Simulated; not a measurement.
input.yaml

```yaml
crystal:
  lattice:
    - [2.8941129443, 0.0, 0.0]
    - [0.01167394, 2.8940893997, 0.0]
    - [0.0, 0.0, 29.0610424606]
  atoms:
    - { symbol: O, position: [0.5000182997, 0.5000980536, 0.2924877871] }
    - { symbol: Cu, position: [0.5001163533, 0.0001163533, 0.3362923432] }
    - { symbol: O, position: [0.5002144069, 0.5001346529, 0.3800968993] }
    - { symbol: Cu, position: [0.0002327065, 0.5002327065, 0.4239014555] }
    - { symbol: O, position: [0.500239388, 0.5003257896, 0.4676666072] }
    - { symbol: Cu, position: [0.5002993124, 0.000327786, 0.5114993207] }
    - { symbol: O, position: [0.5003599231, 0.5003324846, 0.5552733745] }
    - { symbol: Cu, position: [0.0003582808, 0.5003653907, 0.5958484782] }
    - { symbol: C, position: [0.5003582808, 1.0003653907, 0.6171828815] }
    - { symbol: O, position: [0.5003582808, 1.0003653907, 0.6567547586] }
basis:
  ecutwfc: 420
kpoints:
  mp_grid: { grid: [10, 10, 1] }
hamiltonian:
  xc: pbesol
scf:
  occupations: { method: gaussian, width: 0.1 }
output:
  forces: true
  eigenvalues: true
relax:
  adjacent_minimum: "off"
  f_tol: 0.03
  max_steps: 70
  constraints: [{ sites: [0, 1, 2, 3] }]
efield:
  axis: 3
  dipole_correction: true
  ramp_width: 0.04
```

Command:
```bash
dft run input.yaml --threads 2 --pin off --max-ram 5120MiB --backend cpu --events-out ev --progress --plain --runs-dir out
```

Method: DFT PBEsol, scalar-relativistic, plane waves, PAW.

From the run's log, abridged (iterations and final results):

```
SCF iter   1: F=—  HF=-29395.447629 eV  |F-HF|=—  |Δ(HF+E_count)|=         —  Δρ=1.29e-2  dr2=3.40e-1  ethr=1.77e-3  p=0.125 e·Å  D=9.31e-2 V/Å  ΔV_dip=-2.70 eV  dr2_dipole=1.27e-2  V_vac-E_F(+/−)=5.75/8.46 eV  ⟨swp⟩=8.1  Hψ=15525  notcnv=0  defer=96
efield: sawtooth ramp at fractional position 0.9546 (placed from the atoms, in the widest stretch of the axis that holds none; the zero of the levels goes with the place), width 0.0400; the density the first Hamiltonian is built on has a dipole p = 0.125 e·Å; the dipole correction subtracts the counter field D = 9.31e-2 V/Å, which shifts the + side's vacuum level by -2.70 eV against the − side's; the planar-averaged density in the ramp window peaks in size at 8.3e-6 e/Å³
SCF iter   2: F=—  HF=-29395.480568 eV  |F-HF|=—  |Δ(HF+E_count)|=   3.29e-2  Δρ=1.67e-2  dr2=3.80e-1  ethr=3.09e-4  p=0.128 e·Å  D=9.50e-2 V/Å  ΔV_dip=-2.76 eV  dr2_dipole=4.01e-3  V_vac-E_F(+/−)=5.76/8.52 eV  ⟨swp⟩=2.1  Hψ=6981  notcnv=0  defer=216
SCF iter   3: F=—  HF=-29395.382922 eV  |F-HF|=—  |Δ(HF+E_count)|=   9.76e-2  Δρ=3.49e-3  dr2=3.90e-2  ethr=3.09e-4  p=0.132 e·Å  D=9.82e-2 V/Å  ΔV_dip=-2.85 eV  dr2_dipole=3.33e-3  V_vac-E_F(+/−)=5.62/8.47 eV  ⟨swp⟩=2.1  Hψ=5419  notcnv=0  defer=216
SCF iter   4: F=—  HF=-29395.381269 eV  |F-HF|=—  |Δ(HF+E_count)|=   1.65e-3  Δρ=1.97e-3  dr2=9.27e-3  ethr=3.55e-5  p=0.134 e·Å  D=9.95e-2 V/Å  ΔV_dip=-2.89 eV  dr2_dipole=6.62e-5  V_vac-E_F(+/−)=5.59/8.48 eV  ⟨swp⟩=2.1  Hψ=5135  notcnv=0  defer=213
SCF iter   5: F=—  HF=-29395.381330 eV  |F-HF|=—  |Δ(HF+E_count)|=   6.08e-5  Δρ=1.77e-3  dr2=7.07e-3  ethr=8.43e-6  p=0.135 e·Å  D=1.01e-1 V/Å  ΔV_dip=-2.92 eV  dr2_dipole=4.83e-5  V_vac-E_F(+/−)=5.56/8.48 eV  ⟨swp⟩=2.0  Hψ=4532  notcnv=0  defer=213
SCF iter   6: F=—  HF=-29395.380955 eV  |F-HF|=—  |Δ(HF+E_count)|=   3.75e-4  Δρ=7.53e-4  dr2=1.46e-3  ethr=6.43e-6  p=0.135 e·Å  D=1.01e-1 V/Å  ΔV_dip=-2.93 eV  dr2_dipole=2.25e-5  V_vac-E_F(+/−)=5.56/8.48 eV  ⟨swp⟩=1.2  Hψ=3612  notcnv=0  defer=206
SCF iter   7: F=—  HF=-29395.381127 eV  |F-HF|=—  |Δ(HF+E_count)|=   1.72e-4  Δρ=2.88e-4  dr2=2.22e-4  ethr=1.33e-6  p=0.135 e·Å  D=1.00e-1 V/Å  ΔV_dip=-2.92 eV  dr2_dipole=2.85e-5  V_vac-E_F(+/−)=5.57/8.48 eV  ⟨swp⟩=2.0  Hψ=4501  notcnv=0  defer=206
SCF iter   8: F=—  HF=-29395.381132 eV  |F-HF|=—  |Δ(HF+E_count)|=   4.94e-6  Δρ=1.19e-4  dr2=3.52e-5  ethr=2.02e-7  p=0.135 e·Å  D=1.00e-1 V/Å  ΔV_dip=-2.92 eV  dr2_dipole=1.49e-6  V_vac-E_F(+/−)=5.57/8.48 eV  ⟨swp⟩=2.0  Hψ=4362  notcnv=0  defer=206
SCF iter   9: F=-29395.381141 eV  HF=-29395.381140 eV  |F-HF|=1.36e-6  |Δ(HF+E_count)|=   7.83e-6  Δρ=3.69e-5  dr2=6.32e-6  ethr=2.05e-8  p=0.135 e·Å  D=1.00e-1 V/Å  ΔV_dip=-2.92 eV  dr2_dipole=1.03e-7  V_vac-E_F(+/−)=5.57/8.48 eV  ⟨swp⟩=15.9  Hψ=16230  notcnv=0
SCF 1 converged in 9 iterations: F = -29395.381141 eV  dr2 = 6.32e-6
relax step   1: F+E_penalty+E_count = -29395.38114097 eV  Δ(F+E_penalty+E_count) = +0.000e0 eV  max|allowed force component| = 4.123e0 eV/Å  Δτ_max = 0.0000 Å  (9 SCF iters, dr2 threshold 2.25e-5 eV, accepted)
Initial density: handed on by an earlier stage of this run
Initial wavefunctions: those handed on with the density
SCF iter   1: F=—  HF=-29396.107618 eV  |F-HF|=—  |Δ(HF+E_count)|=         —  Δρ=1.87e-2  dr2=1.87e0  ethr=1.70e-3  p=0.135 e·Å  D=1.00e-1 V/Å  ΔV_dip=-2.92 eV  dr2_dipole=7.72e-1  V_vac-E_F(+/−)=5.60/8.51 eV  ⟨swp⟩=1.0  Hψ=12280  notcnv=0  defer=187
efield: sawtooth ramp at fractional position 0.9546 (handed on by an earlier solve), width 0.0400; the density the first Hamiltonian is built on has a dipole p = 0.135 e·Å; the dipole correction subtracts the counter field D = 1.00e-1 V/Å, which shifts the + side's vacuum level by -2.92 eV against the − side's; the planar-averaged density in the ramp window peaks in size at 8.2e-7 e/Å³
SCF iter   2: F=—  HF=-29396.077699 eV  |F-HF|=—  |Δ(HF+E_count)|=   2.99e-2  Δρ=1.19e-2  dr2=1.00e0  ethr=1.70e-3  p=0.077 e·Å  D=5.72e-2 V/Å  ΔV_dip=-1.66 eV  dr2_dipole=3.81e-1  V_vac-E_F(+/−)=6.80/8.46 eV  ⟨swp⟩=2.2  Hψ=5577  notcnv=0  defer=187
SCF iter   3: F=—  HF=-29396.023023 eV  |F-HF|=—  |Δ(HF+E_count)|=   5.47e-2  Δρ=7.96e-3  dr2=1.58e-1  ethr=9.13e-4  p=0.113 e·Å  D=8.43e-2 V/Å  ΔV_dip=-2.45 eV  dr2_dipole=3.21e-3  V_vac-E_F(+/−)=6.03/8.47 eV  ⟨swp⟩=2.0  Hψ=6027  notcnv=0  defer=206
SCF iter   4: F=—  HF=-29396.009127 eV  |F-HF|=—  |Δ(HF+E_count)|=   1.39e-2  Δρ=1.64e-3  dr2=5.74e-3  ethr=1.43e-4  p=0.107 e·Å  D=7.95e-2 V/Å  ΔV_dip=-2.31 eV  dr2_dipole=1.21e-3  V_vac-E_F(+/−)=6.17/8.48 eV  ⟨swp⟩=2.0  Hψ=4938  notcnv=0  defer=206
SCF iter   5: F=—  HF=-29396.008298 eV  |F-HF|=—  |Δ(HF+E_count)|=   8.29e-4  Δρ=9.35e-4  dr2=2.43e-3  ethr=5.22e-6  p=0.108 e·Å  D=8.05e-2 V/Å  ΔV_dip=-2.34 eV  dr2_dipole=3.15e-4  V_vac-E_F(+/−)=6.14/8.48 eV  ⟨swp⟩=2.6  Hψ=5535  notcnv=0  defer=206
SCF iter   6: F=—  HF=-29396.008388 eV  |F-HF|=—  |Δ(HF+E_count)|=   9.07e-5  Δρ=6.34e-4  dr2=1.04e-3  ethr=2.21e-6  p=0.108 e·Å  D=8.06e-2 V/Å  ΔV_dip=-2.34 eV  dr2_dipole=4.68e-5  V_vac-E_F(+/−)=6.14/8.48 eV  ⟨swp⟩=1.3  Hψ=3313  notcnv=0  defer=206
SCF iter   7: F=—  HF=-29396.008382 eV  |F-HF|=—  |Δ(HF+E_count)|=   6.70e-6  Δρ=2.12e-4  dr2=1.19e-4  ethr=9.42e-7  p=0.109 e·Å  D=8.07e-2 V/Å  ΔV_dip=-2.34 eV  dr2_dipole=8.07e-6  V_vac-E_F(+/−)=6.13/8.48 eV  ⟨swp⟩=1.8  Hψ=3699  notcnv=0  defer=206
SCF iter   8: F=-29396.008394 eV  HF=-29396.008419 eV  |F-HF|=2.47e-5  |Δ(HF+E_count)|=   3.70e-5  Δρ=8.26e-5  dr2=2.92e-5  ethr=9.09e-8  p=0.108 e·Å  D=8.06e-2 V/Å  ΔV_dip=-2.34 eV  dr2_dipole=7.71e-6  V_vac-E_F(+/−)=6.14/8.48 eV  ⟨swp⟩=13.7  Hψ=17110  notcnv=0
SCF 2 converged in 8 iterations: F = -29396.008394 eV  dr2 = 2.92e-5
relax step   2: F+E_penalty+E_count = -29396.00839409 eV  Δ(F+E_penalty+E_count) = -6.273e-1 eV  max|allowed force component| = 2.049e0 eV/Å  Δτ_max = 0.1948 Å  (8 SCF iters, dr2 threshold 1.00e-4 eV, accepted)
SCF iter   1: F=—  HF=-29396.425645 eV  |F-HF|=—  |Δ(HF+E_count)|=         —  Δρ=1.95e-2  dr2=4.44e-1  ethr=4.02e-4  p=0.108 e·Å  D=8.06e-2 V/Å  ΔV_dip=-2.34 eV  dr2_dipole=3.41e-2  V_vac-E_F(+/−)=6.13/8.47 eV  ⟨swp⟩=1.9  Hψ=13179  notcnv=0  defer=193
efield: sawtooth ramp at fractional position 0.9546 (handed on by an earlier solve), width 0.0400; the density the first Hamiltonian is built on has a dipole p = 0.108 e·Å; the dipole correction subtracts the counter field D = 8.06e-2 V/Å, which shifts the + side's vacuum level by -2.34 eV against the − side's; the planar-averaged density in the ramp window peaks in size at 1.4e-6 e/Å³
SCF iter   2: F=—  HF=-29396.382148 eV  |F-HF|=—  |Δ(HF+E_count)|=   4.35e-2  Δρ=9.68e-3  dr2=1.62e-1  ethr=4.02e-4  p=0.097 e·Å  D=7.19e-2 V/Å  ΔV_dip=-2.09 eV  dr2_dipole=1.47e-3  V_vac-E_F(+/−)=6.38/8.47 eV  ⟨swp⟩=2.1  Hψ=5587  notcnv=0  defer=193
SCF iter   3: F=—  HF=-29396.371451 eV  |F-HF|=—  |Δ(HF+E_count)|=   1.07e-2  Δρ=9.15e-3  dr2=1.40e-1  ethr=1.47e-4  p=0.099 e·Å  D=7.36e-2 V/Å  ΔV_dip=-2.14 eV  dr2_dipole=2.79e-6  V_vac-E_F(+/−)=6.34/8.48 eV  ⟨swp⟩=2.0  Hψ=6758  notcnv=0  defer=202
   ...
SCF iter   4: F=—  HF=-29396.426238 eV  |F-HF|=—  |Δ(HF+E_count)|=   8.38e-3  Δρ=1.87e-3  dr2=6.63e-3  ethr=6.13e-5  p=0.104 e·Å  D=7.71e-2 V/Å  ΔV_dip=-2.24 eV  dr2_dipole=5.59e-4  V_vac-E_F(+/−)=6.23/8.48 eV  ⟨swp⟩=2.0  Hψ=5711  notcnv=0  defer=194
SCF iter   5: F=—  HF=-29396.425491 eV  |F-HF|=—  |Δ(HF+E_count)|=   7.48e-4  Δρ=3.77e-4  dr2=5.37e-4  ethr=6.03e-6  p=0.103 e·Å  D=7.68e-2 V/Å  ΔV_dip=-2.23 eV  dr2_dipole=1.78e-4  V_vac-E_F(+/−)=6.24/8.48 eV  ⟨swp⟩=2.0  Hψ=5224  notcnv=0  defer=194
SCF iter   6: F=—  HF=-29396.425503 eV  |F-HF|=—  |Δ(HF+E_count)|=   1.21e-5  Δρ=1.06e-4  dr2=3.69e-5  ethr=9.09e-8  p=0.103 e·Å  D=7.67e-2 V/Å  ΔV_dip=-2.23 eV  dr2_dipole=1.05e-5  V_vac-E_F(+/−)=6.24/8.47 eV  ⟨swp⟩=16.5  Hψ=17629  notcnv=0
SCF iter   7: F=-29396.425513 eV  HF=-29396.425523 eV  |F-HF|=1.08e-5  |Δ(HF+E_count)|=   2.06e-5  Δρ=6.82e-5  dr2=1.97e-5  ethr=3.35e-8  p=0.103 e·Å  D=7.67e-2 V/Å  ΔV_dip=-2.23 eV  dr2_dipole=3.75e-6  V_vac-E_F(+/−)=6.25/8.47 eV  ⟨swp⟩=9.0  Hψ=12664  notcnv=0
SCF 4 converged in 7 iterations: F = -29396.425513 eV  dr2 = 1.97e-5
relax step   4: F+E_penalty+E_count = -29396.42551265 eV  Δ(F+E_penalty+E_count) = -7.512e-2 eV  max|allowed force component| = 1.717e-1 eV/Å  Δτ_max = 0.1942 Å  (7 SCF iters, dr2 threshold 1.00e-4 eV, accepted)
SCF iter   1: F=—  HF=-29396.448960 eV  |F-HF|=—  |Δ(HF+E_count)|=         —  Δρ=8.23e-3  dr2=6.93e-2  ethr=5.29e-4  p=0.103 e·Å  D=7.67e-2 V/Å  ΔV_dip=-2.23 eV  dr2_dipole=3.41e-5  V_vac-E_F(+/−)=6.25/8.48 eV  ⟨swp⟩=4.5  Hψ=8750  notcnv=0  defer=189
efield: sawtooth ramp at fractional position 0.9546 (handed on by an earlier solve), width 0.0400; the density the first Hamiltonian is built on has a dipole p = 0.103 e·Å; the dipole correction subtracts the counter field D = 7.67e-2 V/Å, which shifts the + side's vacuum level by -2.23 eV against the − side's; the planar-averaged density in the ramp window peaks in size at 6.7e-6 e/Å³
SCF iter   2: F=—  HF=-29396.440558 eV  |F-HF|=—  |Δ(HF+E_count)|=   8.40e-3  Δρ=3.44e-3  dr2=5.49e-2  ethr=6.30e-5  p=0.105 e·Å  D=7.79e-2 V/Å  ΔV_dip=-2.26 eV  dr2_dipole=1.17e-2  V_vac-E_F(+/−)=6.21/8.48 eV  ⟨swp⟩=2.0  Hψ=6379  notcnv=0  defer=190
SCF iter   3: F=—  HF=-29396.433882 eV  |F-HF|=—  |Δ(HF+E_count)|=   6.68e-3  Δρ=2.09e-3  dr2=1.10e-2  ethr=4.99e-5  p=0.103 e·Å  D=7.63e-2 V/Å  ΔV_dip=-2.22 eV  dr2_dipole=4.44e-4  V_vac-E_F(+/−)=6.26/8.48 eV  ⟨swp⟩=2.0  Hψ=5556  notcnv=0  defer=190
SCF iter   4: F=—  HF=-29396.433363 eV  |F-HF|=—  |Δ(HF+E_count)|=   5.19e-4  Δρ=1.40e-3  dr2=3.59e-3  ethr=9.99e-6  p=0.104 e·Å  D=7.74e-2 V/Å  ΔV_dip=-2.25 eV  dr2_dipole=2.35e-4  V_vac-E_F(+/−)=6.22/8.47 eV  ⟨swp⟩=2.0  Hψ=5696  notcnv=0  defer=190
SCF iter   5: F=—  HF=-29396.433031 eV  |F-HF|=—  |Δ(HF+E_count)|=   3.32e-4  Δρ=4.65e-4  dr2=5.20e-4  ethr=3.27e-6  p=0.104 e·Å  D=7.72e-2 V/Å  ΔV_dip=-2.24 eV  dr2_dipole=9.01e-5  V_vac-E_F(+/−)=6.23/8.47 eV  ⟨swp⟩=2.0  Hψ=4190  notcnv=0  defer=190
SCF iter   6: F=—  HF=-29396.432522 eV  |F-HF|=—  |Δ(HF+E_count)|=   5.08e-4  Δρ=1.51e-4  dr2=5.43e-5  ethr=4.73e-7  p=0.104 e·Å  D=7.71e-2 V/Å  ΔV_dip=-2.24 eV  dr2_dipole=9.69e-6  V_vac-E_F(+/−)=6.23/8.47 eV  ⟨swp⟩=2.0  Hψ=4791  notcnv=0  defer=190
SCF iter   7: F=—  HF=-29396.432542 eV  |F-HF|=—  |Δ(HF+E_count)|=   1.94e-5  Δρ=7.18e-5  dr2=1.61e-5  ethr=4.94e-8  p=0.104 e·Å  D=7.71e-2 V/Å  ΔV_dip=-2.24 eV  dr2_dipole=1.78e-6  V_vac-E_F(+/−)=6.23/8.47 eV  ⟨swp⟩=2.0  Hψ=5112  notcnv=0  defer=190
SCF iter   8: F=-29396.432550 eV  HF=-29396.432549 eV  |F-HF|=6.01e-7  |Δ(HF+E_count)|=   7.17e-6  Δρ=1.93e-5  dr2=8.15e-7  ethr=1.67e-9  p=0.104 e·Å  D=7.70e-2 V/Å  ΔV_dip=-2.24 eV  dr2_dipole=6.41e-9  V_vac-E_F(+/−)=6.23/8.47 eV  ⟨swp⟩=15.4  Hψ=16722  notcnv=0
SCF iter   9: F=-29396.432550 eV  HF=-29396.432550 eV  |F-HF|=4.71e-7  |Δ(HF+E_count)|=   7.09e-7  Δρ=6.61e-6  dr2=1.21e-7  ethr=7.41e-10  p=0.104 e·Å  D=7.70e-2 V/Å  ΔV_dip=-2.24 eV  dr2_dipole=2.15e-8  V_vac-E_F(+/−)=6.23/8.47 eV  ⟨swp⟩=6.4  Hψ=11507  notcnv=0
SCF iter  10: F=-29396.432550 eV  HF=-29396.432550 eV  |F-HF|=8.07e-8  |Δ(HF+E_count)|=   4.30e-7  Δρ=5.79e-6  dr2=7.98e-8  ethr=1.10e-10  p=0.104 e·Å  D=7.70e-2 V/Å  ΔV_dip=-2.24 eV  dr2_dipole=8.73e-9  V_vac-E_F(+/−)=6.23/8.47 eV  ⟨swp⟩=5.0  Hψ=11233  notcnv=0
SCF 5 converged in 10 iterations: F = -29396.432550 eV  dr2 = 7.98e-8
relax step   5: F+E_penalty+E_count = -29396.43255022 eV  Δ(F+E_penalty+E_count) = -7.038e-3 eV  max|allowed force component| = 4.081e-2 eV/Å  Δτ_max = 0.0734 Å  (10 SCF iters, dr2 threshold 1.84e-6 eV, accepted)
SCF iter   1: F=—  HF=-29396.433227 eV  |F-HF|=—  |Δ(HF+E_count)|=         —  Δρ=2.78e-4  dr2=1.42e-4  ethr=8.98e-7  p=0.104 e·Å  D=7.70e-2 V/Å  ΔV_dip=-2.24 eV  dr2_dipole=4.41e-7  V_vac-E_F(+/−)=6.23/8.47 eV  ⟨swp⟩=2.0  Hψ=6531  notcnv=0  defer=44
efield: sawtooth ramp at fractional position 0.9546 (handed on by an earlier solve), width 0.0400; the density the first Hamiltonian is built on has a dipole p = 0.104 e·Å; the dipole correction subtracts the counter field D = 7.70e-2 V/Å, which shifts the + side's vacuum level by -2.24 eV against the − side's; the planar-averaged density in the ramp window peaks in size at 7.2e-6 e/Å³
SCF iter   2: F=—  HF=-29396.433193 eV  |F-HF|=—  |Δ(HF+E_count)|=   3.37e-5  Δρ=1.09e-4  dr2=4.12e-5  ethr=1.29e-7  p=0.104 e·Å  D=7.71e-2 V/Å  ΔV_dip=-2.24 eV  dr2_dipole=1.54e-6  V_vac-E_F(+/−)=6.23/8.47 eV  ⟨swp⟩=2.0  Hψ=6431  notcnv=0  defer=98
SCF iter   3: F=—  HF=-29396.432687 eV  |F-HF|=—  |Δ(HF+E_count)|=   5.06e-4  Δρ=1.12e-4  dr2=3.18e-5  ethr=3.74e-8  p=0.104 e·Å  D=7.71e-2 V/Å  ΔV_dip=-2.24 eV  dr2_dipole=3.34e-6  V_vac-E_F(+/−)=6.23/8.47 eV  ⟨swp⟩=2.6  Hψ=5836  notcnv=0  defer=98
SCF iter   4: F=—  HF=-29396.432685 eV  |F-HF|=—  |Δ(HF+E_count)|=   2.46e-6  Δρ=4.23e-5  dr2=4.71e-6  ethr=2.89e-8  p=0.104 e·Å  D=7.71e-2 V/Å  ΔV_dip=-2.24 eV  dr2_dipole=6.01e-7  V_vac-E_F(+/−)=6.23/8.47 eV  ⟨swp⟩=1.8  Hψ=3493  notcnv=0  defer=98
SCF iter   5: F=—  HF=-29396.432687 eV  |F-HF|=—  |Δ(HF+E_count)|=   2.37e-6  Δρ=3.20e-5  dr2=2.41e-6  ethr=4.28e-9  p=0.104 e·Å  D=7.71e-2 V/Å  ΔV_dip=-2.24 eV  dr2_dipole=1.50e-7  V_vac-E_F(+/−)=6.23/8.47 eV  ⟨swp⟩=2.0  Hψ=4894  notcnv=0  defer=98
SCF iter   6: F=—  HF=-29396.432688 eV  |F-HF|=—  |Δ(HF+E_count)|=   6.78e-7  Δρ=1.16e-5  dr2=2.99e-7  ethr=2.19e-9  p=0.104 e·Å  D=7.71e-2 V/Å  ΔV_dip=-2.24 eV  dr2_dipole=2.29e-8  V_vac-E_F(+/−)=6.23/8.47 eV  ⟨swp⟩=1.1  Hψ=3309  notcnv=0  defer=98
SCF iter   7: F=-29396.432688 eV  HF=-29396.432688 eV  |F-HF|=2.90e-7  |Δ(HF+E_count)|=   3.16e-7  Δρ=4.52e-6  dr2=6.29e-8  ethr=9.09e-11  p=0.104 e·Å  D=7.71e-2 V/Å  ΔV_dip=-2.24 eV  dr2_dipole=4.04e-9  V_vac-E_F(+/−)=6.23/8.47 eV  ⟨swp⟩=11.5  Hψ=14125  notcnv=0
SCF 6 converged in 7 iterations: F = -29396.432688 eV  dr2 = 6.29e-8
relax step   6: F+E_penalty+E_count = -29396.43268842 eV  Δ(F+E_penalty+E_count) = -1.382e-4 eV  max|allowed force component| = 1.182e-2 eV/Å  Δτ_max = 0.0028 Å  (7 SCF iters, accepted)
SCF converged after 7 iterations
Free energy (F): -29396.432688 eV
Harris-Foulkes:  -29396.432688 eV  (|F-HF|=2.90e-7)
Internal energy: -29396.403894 eV  (E = F + TS)
E sigma→0 (E₀):  -29396.418291 eV
Entropy (-TS):   -0.028794 eV (-2.879 meV/atom)
Fermi energy:    0.074370 eV
Dipole field:    D = 0.077018 V/Å  (p = 0.103602 e·Å, saw-weighted, corrected)
Work function:   Φ+ = 6.2330 eV   Φ− = 8.4712 eV
Levels:          The Fermi level and band energies are counted from a zero that moves with the ramp; work functions are not
--- Per-component energies (eV) ---
  E_band       = -3017.913912
  E_kinetic    = 2134.219359
  E_local      = -255948.753862  (includes V_loc(G=0)·N_el)
  E_nonlocal   = 1833.064890
  E_hartree    = 125947.615666
  E_xc         = -756.428464
  E_vxc        = -972.781330  (∫ρ·V_xc dr)
  E_paw        = -7348.910004  (= ΣΔE_a)
  E_vpaw       = -1958.575425  (= ΣTr[D̂ρ^β])
  E_aug_tail   = 0.013181  (compensation charges beyond the density's cutoff)
  E_efield     = 0.003990  (sawtooth field / dipole correction)
  E_vefield    = -0.333883  (∫n·V_field dr)
  E_ewald      = 104741.749001
  E_core_change = 1.022349  (= ΣΔE_core)
  E_smearing   = -0.028794  (= −TS)
--- Forces (eV/Å), atoms counted from 1 ---
  atom   1  O      0.00033618     0.00021565     2.30865998
  atom   2  Cu    -0.00012731     0.00011804    -2.04034988
  atom   3  O      0.00003525    -0.00019712    -0.20289848
  atom   4  Cu    -0.00022825    -0.00010342    -0.07247856
  atom   5  O      0.00000475     0.00000061     0.00496394
  atom   6  Cu     0.00000094    -0.00003963    -0.00395626
  atom   7  O     -0.00002863    -0.00009582     0.00869698
  atom   8  Cu    -0.00000888     0.00037344    -0.00170600
  atom   9  C      0.00002602    -0.00027625     0.01091217
  atom  10  O     -0.00001032     0.00000525    -0.01181979
--- Band table (eV; the first three rows and the last of 52) ---
  k-point 0: bands = ["-112.6753", "-112.5420", "-112.4504", "-112.0208", "-70.4080", "-70.3612", "-70.2290", "-70.1880", "-70.1036", "-70.0453", "-69.7701", "-69.7550", "-69.7411", "-69.5854", "-69.5648", "-69.5083", "-23.4300", "-19.8465", "-19.2425", "-18.6005", "-16.8732", "-10.1865", "-7.9408", "-7.1095", "-5.9506", "-5.7136", "-5.6560", "-5.4387", "-5.3878", "-5.3604", "-4.3401", "-4.1794", "-3.8268", "-3.7500", "-3.6989", "-3.4538", "-3.3048", "-3.2548", "-2.8689", "-2.5582", "-2.5491", "-2.4325", "-2.4060", "-2.3795", "-2.3348", "-2.1459", "-2.1235", "-2.1232", "-2.0850", "-1.8123", "-1.6082", "-1.4754", "-0.4984", "-0.0572", "0.5959", "0.6452", "1.0122", "2.2761", "3.5200", "3.6970" ...
  k-point 1: bands = ["-112.6753", "-112.5419", "-112.4503", "-112.0208", "-70.4093", "-70.3611", "-70.2304", "-70.1878", "-70.1035", "-70.0452", "-69.7712", "-69.7549", "-69.7410", "-69.5866", "-69.5648", "-69.5082", "-23.4050", "-19.7947", "-19.1907", "-18.5764", "-16.8441", "-10.0989", "-7.8754", "-7.1211", "-5.9136", "-5.7541", "-5.6431", "-5.5298", "-5.4797", "-5.3650", "-4.3347", "-4.2726", "-4.1615", "-3.8369", "-3.6753", "-3.4904", "-3.3097", "-3.2187", "-2.9382", "-2.6243", "-2.4997", "-2.4209", "-2.4148", "-2.3508", "-2.3241", "-2.1706", "-2.1660", "-2.0919", "-2.0009", "-1.8363", "-1.6248", "-1.3543", "-0.4460", "-0.0198", "0.3140", "0.6333", "0.7690", "2.5789", "3.1519", "3.8041" ...
  k-point 2: bands = ["-112.6751", "-112.5417", "-112.4502", "-112.0206", "-70.4129", "-70.3606", "-70.2341", "-70.1873", "-70.1033", "-70.0450", "-69.7741", "-69.7547", "-69.7408", "-69.5897", "-69.5645", "-69.5079", "-23.3386", "-19.6567", "-19.0514", "-18.5119", "-16.7648", "-9.8543", "-7.7044", "-7.1822", "-6.1082", "-5.8093", "-5.7589", "-5.6114", "-5.5805", "-5.3098", "-5.1247", "-4.3296", "-4.1444", "-4.1089", "-3.8304", "-3.4594", "-3.2721", "-3.0196", "-2.8265", "-2.7282", "-2.4970", "-2.4838", "-2.4665", "-2.3742", "-2.2623", "-2.2560", "-2.1662", "-1.9777", "-1.9130", "-1.8935", "-1.6479", "-1.3528", "-0.3354", "-0.1361", "0.0913", "0.3961", "0.6110", "2.0037", "3.3289", "3.9790", ...
  k-point 51: bands = ["-112.6740", "-112.5406", "-112.4490", "-112.0194", "-70.4212", "-70.3588", "-70.2429", "-70.1853", "-70.1173", "-70.0427", "-69.7808", "-69.7656", "-69.7514", "-69.5967", "-69.5771", "-69.5060", "-22.9206", "-18.7057", "-18.4613", "-17.9780", "-16.2264", "-8.3919", "-7.2681", "-7.2571", "-6.7601", "-6.6780", "-6.2269", "-5.9060", "-5.8385", "-5.6116", "-5.5769", "-5.2524", "-4.9159", "-4.3194", "-3.5871", "-3.2796", "-3.2701", "-3.0886", "-2.9955", "-2.6957", "-2.5286", "-2.5126", "-2.4772", "-2.3708", "-2.3643", "-2.2332", "-2.1933", "-1.8654", "-1.4065", "-1.3147", "-1.1834", "-1.1256", "-1.1035", "-0.7860", "-0.6338", "-0.0473", "0.3583", "0.9716", "2.1723", "2.605 ...
--- Relaxed structure (6 steps of the walk, 6 accepted, 0 SCFs on fresh bases) ---
  F+E_penalty+E_count = -29396.43268842 eV   max|allowed force component| = 1.182e-2 eV/Å
  atoms:
    - { symbol: O, position: [0.50001829, 0.5000980536, 0.29248778] }
    - { symbol: Cu, position: [0.5001163533, 0.0001163533, 0.3362923432] }
    - { symbol: O, position: [0.5002144069, 0.5001346529, 0.3800968993] }
    - { symbol: Cu, position: [0.00023270, 0.5002327065, 0.42390145] }
    - { symbol: O, position: [0.50024064, 0.50031917, 0.46762402] }
    - { symbol: Cu, position: [0.50030071, 0.00032041, 0.51128799] }
    - { symbol: O, position: [0.50035428, 0.50032158, 0.55339715] }
    - { symbol: Cu, position: [0.00035150, 0.50034724, 0.60065682] }
    - { symbol: C, position: [0.50035391, 1.00028689, 0.63879720] }
    - { symbol: O, position: [0.50035501, 1.00030377, 0.67893688] }
```

The relaxation met its thresholds.

Time: 100 s on 2 threads of AMD EPYC 9R45 96-Core Processor (Zen 5) (shared host), peak memory 0.96 GiB.

Spin polarisation was left out, and a magnetic state may lie lower.